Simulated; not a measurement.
## CaF2: the effect of functional

The system is CaF2.

```xyz
3
Lattice="3.6730 0.0000 0.0000 0.0000 3.6730 0.0000 0.0000 0.0000 2.9612" Properties=species:S:1:pos:R:3 pbc="T T T"
Ca    0.0000    0.0000    1.4806
F     1.8365    0.0000    0.0000
F     0.0000    1.8365    0.0000
```

The cell comes from a database or a generator and needn't be the stable form of this composition.

The cell isn't the ideal one: volume scaled by 0.94.

Alike in all runs:

- Program: an electronic-structure code
- Task: single point
- Potentials or basis: built-in PAW
- k mesh: 7 × 7 × 9
- Occupations: fermi-dirac, width 0.05 eV
- Spin: no spin polarisation

```csv
functional,cutoff,gap on the mesh (eV),pressure (GPa)
r2SCAN,500 eV (not typed: the program's choice for these potentials),5.87,1.8
LDA,420 eV (not typed: the program's choice for these potentials),?,?
PBEsol,420 eV (not typed: the program's choice for these potentials),5.10,0.8
```

Q: What does the run with functional LDA give?

A: gap on the mesh 4.95 eV; pressure -3.8 GPa.

Caveats: odd divisions of the mesh miss points on the zone boundary, where band edges often lie, so the gap on the mesh can be too wide; the PAW data sets come from PBE, with cores solved anew for the run's functional, which leaves a small shift of forces and pressure.

A k mesh can miss the band edges.

Runs at the PBE level aren't shown here.

Wall time of the runs with 3 atoms in the input: PBEsol single point, 1.9 s; LDA single point, 2.1 s; r2SCAN single point, 3.2 s. They ran on one thread of Intel Xeon at 2.3 GHz. Launch command: `dft run input.yaml --threads 1 --pin off --max-ram 3584MiB --backend cpu --events-out ev --progress --plain --runs-dir out`. This isn't a like-for-like benchmark. The hosts were shared, so the times are rough. The program was a development build.
